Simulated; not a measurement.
## SnH10Cl4O5 — Sn-119 Mössbauer parameters

Cell: a computed structure from the Materials Project (it need not be an observed phase), taken as it stands.

Space group C2/c (No. 15); a = 12.4912, b = 10.0952, c = 8.7759 Å, β = 103.35°.

| site | Wyckoff | site symmetry | x | y | z |
| --- | --- | --- | --- | --- | --- |
| Sn | 4e | 2 | 0.5000 | 0.7546 | 0.2500 |
| H3 | 8f | 1 | 0.7185 | 0.1358 | 0.2394 |
| H5 | 8f | 1 | 0.5967 | 0.1856 | 0.2214 |
| H6 | 8f | 1 | 0.6149 | 0.9884 | 0.3296 |
| H7 | 8f | 1 | 0.6123 | 0.9135 | 0.5020 |
| H10 | 8f | 1 | 0.5247 | 0.3670 | 0.3401 |
| Cl23 | 8f | 1 | 0.8880 | 0.0992 | 0.0706 |
| Cl25 | 8f | 1 | 0.6389 | 0.7724 | 0.0981 |
| O31 | 8f | 1 | 0.6416 | 0.1074 | 0.2034 |
| O33 | 8f | 1 | 0.5797 | 0.9204 | 0.3864 |
| O34 | 4e | 2 | 0.5000 | 0.3081 | 0.2500 |

One atom of each set is listed; the run and its k-mesh use a cell of 40 atoms with edges of 8.03, 8.03, 8.78 Å.

Method: Kohn–Sham DFT, r2SCAN, plane waves and PAW, scalar-relativistic, 500 eV cutoff, Γ-centred 3×3×3 k-points, Fermi–Dirac smearing 0.02 eV.

Isomer shifts (against SnO₂) follow from the electron density at the nucleus, δ = α(ρ − ρ₀), with α = 0.093 mm s⁻¹ a₀³ and ρ₀ = 183072.84 a₀⁻³ from a line fitted to 8 measured compounds at this level of theory (rms miss 0.14 mm/s). ΔE_Q = ½eQV_zz(1 + η²/3)^½ with Q = -0.132 b for the 23.9 keV state.

Task: What would the Sn-119 spectrum's parameters be?

Result: 

| site | atoms | first shell | ρ − ρ₀ (a₀⁻³) | δ (mm/s) | ΔE_Q (mm/s) | η |
| --- | --- | --- | --- | --- | --- | --- |
| Sn | 2 | 2 O at 2.16 Å, 4 Cl at 2.43 Å | 4.9 | 0.45 | 0.43 | 0.45 |

The shift of Sn is typical of Sn(IV) in an ionic setting.

The largest force is 0.6 eV/Å, so the atoms aren't at the calculated equilibrium and relaxing them would move these values. Without spin–orbit coupling (the program notes it for Sn) the gradients can shift by some per cent, and by up to a factor of two, as the program warns. With these PAW files V_zz is typically within 2 to 3 % of all-electron values, but misses above 10 % occur on Sn.

The run behind this (40 atoms in its input) took 3.1 min of wall time on one thread of Arm Neoverse V1. The command was `dft run input.yaml --threads 1 --pin off --max-ram 2560MiB --backend cpu --events-out ev --progress --plain --runs-dir out`. The host was shared with other jobs. The program was a development build.
